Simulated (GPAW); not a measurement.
PbO (Litharge):

```
Pb O
1.0
     3.99000    0.00000    0.00000
     0.00000    3.99000    0.00000
     0.00000    0.00000    5.01000
Pb O
2 2
Direct
  0.50000 0.00000 0.76000
  0.00000 0.50000 0.24000
  0.50000 0.50000 0.00000
  0.00000 0.00000 0.00000
```

Program: GPAW 26.7.0. Alike in all runs: cell as given; smearing fermi-dirac 0.05 eV.

**Question.** Order these runs on this cell by their pressure, lowest first.
A. level RPBE; potentials or basis the program's PAW data sets (release 1.2.1) made for this functional, pw; spin SOC, no magnetisation; k mesh 4 × 4 × 4; cutoff (eV) 800; maxiter 150; band path GXMGZRAZ,XR,MA; band points 80; spin axis theta (degrees) 0
B. level PBEsol; potentials or basis PAW data sets generated in the run's folder for this functional, pw; spin SOC, no magnetisation; k mesh 4 × 4 × 4; cutoff (eV) 800; maxiter 150; band path GXMGZRAZ,XR,MA; band points 60; spin axis theta (degrees) 90
C. level LDA; potentials or basis the program's PAW data sets (release 1.2.1) made for this functional, pw; spin off; k mesh 6 × 6 × 5; cutoff (eV) 600; maxiter 120; convergence default

**Answer.** C (-6.6 GPa), B (-1.6 GPa), A (4.9 GPa).

Caveats: spin-orbit coupling was added after a scalar SCF, so levels and gaps hold it while energy, forces, pressure and moments don't (some runs); the cutoff is short for stress and forces, so pressures can be off by a GPa or more (some runs).

Runs at the PBE level aren't shown here.

Wall-clock times with 4 atoms in the input: RPBE band structure, 90 s on one thread of AMD EPYC 9R45 (Zen 5); LDA single point, 97 s on one thread of Intel Xeon at 2.5 GHz (Skylake/Cascade Lake); PBEsol band structure, 3.5 min on one thread of Intel Xeon Platinum 8375C (Ice Lake). The times give a sense of scale, and aren't a controlled comparison. The hosts were shared with other jobs.
